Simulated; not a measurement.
# ScAl₂: a sublattice moved along a line

These are results of DFT PBEsol, scalar-relativistic, plane waves, PAW, not measurements. The runs took a 420 eV cutoff, a Γ-centred 12×12×12 mesh and Gaussian smearing (0.15 eV). No spin polarisation. Energies are free energies at this smearing, counted from the undisturbed cell; pressure is positive in compression.

The undisturbed cell (relaxed at this level; it needn't be the usual structure):

```yaml
crystal:
  lattice:
    - [0.00000, 3.76340, 3.76340]
    - [3.76340, 0.00000, 3.76340]
    - [3.76340, 3.76340, 0.00000]
  atoms:
    - { symbol: Sc, position: [0.50000, 0.50000, 0.50000] }
    - { symbol: Sc, position: [0.75000, 0.75000, 0.75000] }
    - { symbol: Al, position: [0.12500, 0.12500, 0.12500] }
    - { symbol: Al, position: [0.62500, 0.12500, 0.12500] }
    - { symbol: Al, position: [0.12500, 0.62500, 0.12500] }
    - { symbol: Al, position: [0.12500, 0.12500, 0.62500] }
```

Every Al atom is moved by x along the Cartesian unit vector (0.000, -0.707, -0.707); the cell and all other atoms stay fixed. The cell is metallic on the mesh throughout.

(x (Å), ΔE (meV/cell)): (-0.3000, 350.6), (-0.1500, 85.8), (0.0000, 0.0), (0.2250, 194.7)

Cost: 4 of the runs behind this (PBEsol single point; inputs of 6 atoms) needed 9.2 to 64 s of wall time each, on one thread of AMD EPYC 7R43 (Zen 3). Launch command: `dft run input.yaml --threads 1 --pin off --max-ram 2560MiB --backend cpu --events-out ev --progress --plain --runs-dir out`. The hosts were shared with other jobs. The program was a development build.
